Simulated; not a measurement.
## All-electron card of NbGa₃

```
Nb Ga
1.0
    -1.89650    1.89650    4.35245
     1.89650   -1.89650    4.35245
     1.89650    1.89650   -4.35245
Nb Ga
1 3
Direct
  0.00000 0.00000 0.00000
  0.50000 0.50000 0.00000
  0.75000 0.25000 0.50000
  0.25000 0.75000 0.50000
```

Atoms are numbered in the order listed.

The conventional cell has a = 3.793 Å, b = 3.793 Å, c = 8.705 Å, α = 90.00°, β = 90.00°, γ = 90.00°. Nb (atom 1) has 12 Ga at 2.68 to 2.89 Å as nearest neighbours. Ga (atom 2) has 4 Nb at 2.68 Å and 8 Ga at 2.89 Å as nearest neighbours. Around Ga (atom 3) lie 8 Ga at 2.68 to 2.89 Å and 4 Nb at 2.89 Å.

The cell is a measured one (Crystallography Open Database entry 8107412); the temperature and pressure of the measurement aren't taken into account, and nothing was relaxed.

All numbers are computed: DFT, PBE, all-electron LAPW, scalar-relativistic; DFT, PBE, PAW with the program's default frozen-core files, scalar-relativistic.

For LAPW: a Γ-centred 14×14×14 k mesh, Fermi–Dirac smearing of 0.05 eV, basis error target 0.5 meV/atom, no spin polarisation. PAW takes a cutoff of 420 eV at this cell. The runs share mesh, smearing and spin set-up. Values come from LAPW unless marked.

- Band gap: none: bands cross the Fermi level, a metal
- Löwdin charges (with 0.05 e of the cell spilling out of the atomic basis, so their sizes and signs hang on that basis): Nb1 0.11, Ga2 0.02, Ga3 -0.04 e
- Density of states at the Fermi level (0.2 eV bin): 0.62 states/eV per cell
- Volume per atom: 15.65 Å³

Task: Give the computed value. Bader charges (from the PAW run).

Result: Nb1 +0.59, Ga2 -0.22, Ga3 -0.19 e.

Task: Predict this quantity. Pressure at this cell.

Result: 36.4 kbar.

Task: Predict this quantity. Stress xx, yy, zz (compression positive).

Result: 3.55, 3.55, 3.81 GPa.

Of two timed runs behind this (inputs of 4 atoms), the shorter needed 74 s of wall time and the longer 6.4 min, on one thread of Arm Neoverse V1. Launch command: `dft run input.yaml --threads 1 --pin off --max-ram 4096MiB --backend cpu --events-out ev --progress --plain --runs-dir out`. The hosts were shared, so the times are rough. The program was a development build.
